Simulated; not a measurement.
What does this script print? It uses an electronic-structure code through its Python package.

Contents of `input.yaml`:
```yaml
crystal:
  lattice:
    - [5.186488, 0.0, 0.0]
    - [0.723114, 5.731308, 0.0]
    - [1.884516, -0.147062, 6.415039]
  atoms:
    - { symbol: Na, position: [0.030219, 0.747366, 0.841052] }
    - { symbol: Na, position: [0.967751, 0.248441, 0.152009] }
    - { symbol: H, position: [0.469218, 0.961791, 0.486252] }
    - { symbol: H, position: [0.968668, 0.486865, 0.52017] }
    - { symbol: Se, position: [0.373332, 0.703127, 0.252626] }
    - { symbol: Se, position: [0.637124, 0.273552, 0.725129] }
    - { symbol: O, position: [0.700551, 0.629341, 0.149189] }
    - { symbol: O, position: [0.321599, 0.381399, 0.837692] }
    - { symbol: O, position: [0.230955, 0.877325, 0.105937] }
    - { symbol: O, position: [0.786271, 0.124058, 0.882409] }
    - { symbol: O, position: [0.217021, 0.46886, 0.331674] }
    - { symbol: O, position: [0.803715, 0.522584, 0.650509] }
    - { symbol: O, position: [0.322578, 0.854234, 0.492269] }
    - { symbol: O, position: [0.682, 0.127058, 0.501081] }
kpoints:
  mp_grid: { grid: [4, 3, 3] }
hamiltonian:
  xc: pbesol
scf:
  occupations: { method: fixed }
output:
  stress: true
  eigenvalues: true
```

`convert.py`
```python
"""Turn an input file for NaHSeO4 into a chain of calls."""

import dft as az


def main() -> None:
    calc = az.Calculation.from_yaml("input.yaml")
    print(calc.to_python())


if __name__ == "__main__":
    main()
```

```console
$ python convert.py
(
    az.Lattice.of(((5.186488, 0.0, 0.0), (0.723114, 5.731308, 0.0), (1.884516, -0.147062, 6.415039)))
    .atom("Na", (0.030219, 0.747366, 0.841052))
    .atom("Na", (0.967751, 0.248441, 0.152009))
    .atom("H", (0.469218, 0.961791, 0.486252))
    .atom("H", (0.968668, 0.486865, 0.52017))
    .atom("Se", (0.373332, 0.703127, 0.252626))
    .atom("Se", (0.637124, 0.273552, 0.725129))
    .atom("O", (0.700551, 0.629341, 0.149189))
    .atom("O", (0.321599, 0.381399, 0.837692))
    .atom("O", (0.230955, 0.877325, 0.105937))
    .atom("O", (0.786271, 0.124058, 0.882409))
    .atom("O", (0.217021, 0.46886, 0.331674))
    .atom("O", (0.803715, 0.522584, 0.650509))
    .atom("O", (0.322578, 0.854234, 0.492269))
    .atom("O", (0.682, 0.127058, 0.501081))
    .calculation()
    .kpoints(4, 3, 3)
    .functional("pbesol")
    .occupations(method="fixed")
    .stress()
    .band_table(publish=True)
)
```

The input is only written out: it wasn't run, and its settings aren't tested. The structure comes from a database and needn't be a stable phase.

Time and hardware: the run behind this (14 atoms in its input) took 0.4 s (wall time) on one thread of Arm Neoverse V2. The host was shared, so the time is rough. The program was a development build.
